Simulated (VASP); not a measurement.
NbRh:

```xyz
2
Lattice="2.8420 0.0000 0.0000 0.0000 2.8420 0.0000 0.0000 0.0000 3.8090" Properties=species:S:1:pos:R:3 pbc="T T T"
Rh    1.4210    1.4210    1.9045
Nb    0.0000    0.0000    0.0000
```

```yaml
Program: VASP 6.6.1
Task: relaxation of cell and atoms
Functional: vdW-DF
Potentials_or_basis: VASP PAW PBE potentials, release 64 (Rh_pv, Nb_sv)
Cutoff: 600 eV
k_mesh: 9 × 9 × 7
Occupations: fermi-dirac, width 0.05 eV
Spin: no spin polarisation
```

At the start: pressure 14.4 GPa; volume 15.38 Å³/atom.

Question: How do energy, volume and symmetry change on relaxing?

Answer: Over 6 steps the energy falls by 42.5 meV/atom and the volume is 16.35 Å³/atom (+6.3 %); space group P4/mmm (No. 123, to 0.05 Å).

Step by step:
```
step  energy change (eV)  largest force (eV/Å)  pressure (GPa)  volume (Å³)
   1              0.0000                0.0000           14.37        30.77
   2              0.2383                0.0000          -19.73        37.32
   3             -0.0840                0.0000           -0.72        32.82
   4             -0.0841                0.0000           -0.11        32.72
   5             -0.0850                0.0000           -0.08        32.70
   6             -0.0851                0.0000            0.00        32.69
```

Final structure:
```
Rh Nb
1.0
     2.88572    0.00000    0.00000
     0.00000    2.88572    0.00000
     0.00000    0.00000    3.92561
Rh Nb
1 1
Direct
  0.50000 0.50000 0.50000
  0.00000 0.00000 0.00000
```

Caveat: the PAW data sets were made with another functional, which shifts forces and pressure a little.

The vdW-DF cell relaxation behind this (2 atoms in its input) took 2 min (wall time) on one MPI rank of Intel Xeon 6975P-C (Granite Rapids). The command was `mpirun -np 1 vasp_std > vasp.out`. The host was shared with other jobs, which can slow a run.
